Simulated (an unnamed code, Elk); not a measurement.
## unnamed-code LAPW against Elk on Re

```
CELL_PARAMETERS angstrom
0.00000 1.97500 1.97500
1.97500 0.00000 1.97500
1.97500 1.97500 0.00000
ATOMIC_POSITIONS crystal
Re 0.00000 0.00000 0.00000
```

The geometry is COD entry 1534939, unchecked; take it as a test cell.

No spin–orbit coupling, which matters for the heavy atoms here.

Levels of theory: DFT, PBE, all-electron LAPW, scalar-relativistic (unnamed code); DFT, PBE, all-electron APW+lo, Dirac cores, scalar-relativistic bands (Elk 11.2.3 with local patches).

For LAPW: a Γ-centred 14×14×14 k mesh, Fermi–Dirac smearing of 0.05 eV, basis error target 0.25 meV/atom, no spin polarisation. Elk uses a Γ-centred 12×12×12 k mesh, Fermi–Dirac smearing of 0.0816 eV, R·Kmax = 8 on the mean sphere radius, lmax = 10.

Levels are in eV from the Fermi level of each run, named by the unnamed code's filling and matched by band index.

Give the gap or its absence and band levels at some symmetry points as each program finds them.

Gap: none: with an odd electron count and no spin polarisation the bands can't all be full, a metal in this set-up (spin order or a larger cell could open a gap).
```csv
quantity,unnamed code,Elk,difference
"third level below zero at K (0.375, 0.375, 0.750)",-5.341,-5.346,-0.005
"highest filled level at K (0.375, 0.375, 0.750)",-1.081,-1.081,0.000
"lowest empty level at K (0.375, 0.375, 0.750)",1.384,1.383,-0.001
"third empty level at K (0.375, 0.375, 0.750)",7.228,7.231,+0.003
"third level below zero at W (0.500, 0.250, 0.750)",-4.693,-4.697,-0.004
"highest filled level at W (0.500, 0.250, 0.750)",-3.055,-3.057,-0.002
"lowest empty level at W (0.500, 0.250, 0.750)",0.195,0.191,-0.004
"third level below zero at L (0.500, 0.500, 0.500)",-6.550,-6.556,-0.006
"highest filled level at L (0.500, 0.500, 0.500)",-1.967,-1.969,-0.002
"lowest empty level at L (0.500, 0.500, 0.500)",0.137,0.140,+0.003
"third empty level at L (0.500, 0.500, 0.500)",3.602,3.604,+0.002
```

How closely do the listed levels (all under 8 eV) agree, and where least?

On average within 3 meV; the largest difference is 6 meV, for the third level below zero at L (0.500, 0.500, 0.500). Mesh, smearing or basis can differ between the runs, so the differences give a measure of numerical error and don't rank the programs.

Wall time: unnamed code, 32 s on one thread of AMD EPYC 7R43 (Zen 3). Some hosts were shared with other jobs. The unnamed code was a development build.
